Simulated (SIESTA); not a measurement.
## PtRh under changes of volume

One of the cells (14.848 Å³/atom); the others are scaled copies at fixed shape and fractional positions:

```
Pt Rh
1.0
     1.37934    0.79636    4.50588
    -1.37934    0.79636    4.50588
     0.00000   -1.59272    4.50588
Pt Rh
1 1
Direct
  0.00000 0.00000 0.00000
  0.50000 0.50000 0.50000
```

The cell comes from a database or a generator and needn't be the stable form of this composition.

* Program: SIESTA 5.4.2
* Functional: PBE
* Potentials or basis: PseudoDojo 0.4 standard (PBE files)
* Basis: DZP (energy shift 0.003 Ry; two zetas on semicore shells)
* Grid cutoff: 800 Ry
* Energy shift: 0.003 Ry
* k mesh: 11 × 11 × 11
* Occupations: fermi-dirac, width 0.05 eV
* Spin: no spin polarisation

```tsv
volume (Å³/atom)	energy over the lowest point (meV/atom)	pressure (GPa)
13.684	?	?
13.975	68.25	22.7
14.266	33.96	15.5
14.848	1.10	3.3
15.140	0.00	-1.7
15.431	7.49	-6.2
```

Problem. What does the run at 13.684 Å³/atom give?

Solution. Energy over the lowest point 116.31 meV/atom; pressure 30.7 GPa.

Worked out: A Birch-Murnaghan fit of order 3 (a polynomial in V^(-2/3)) to the other rows has its minimum at 15.03 Å³/atom with B0 = V·E''(V) = 257 GPa and B' = 5.2 at fixed shape and positions, which overstates the stiffness. It gives 116.54 meV/atom at 13.684 Å³/atom, against the run's 116.31, and -dE/dV = 30.8 GPa, against 30.7.

Energies are extrapolated to zero smearing.

Caveats: short orbitals over semicore shells can move pressures by several GPa; the basis of atomic orbitals isn't converged, which shifts pressures, moduli and gaps.

Cost: 6 timed runs behind this (PBE single point; inputs of 2 atoms) took 3.6 to 4.4 min of wall time each (median 4 min), on one thread of Arm Neoverse V1. Launch command of the longest: `siesta PtRh.fdf > PtRh.out 2>&1`. The hosts were shared with other jobs, which can slow a run.
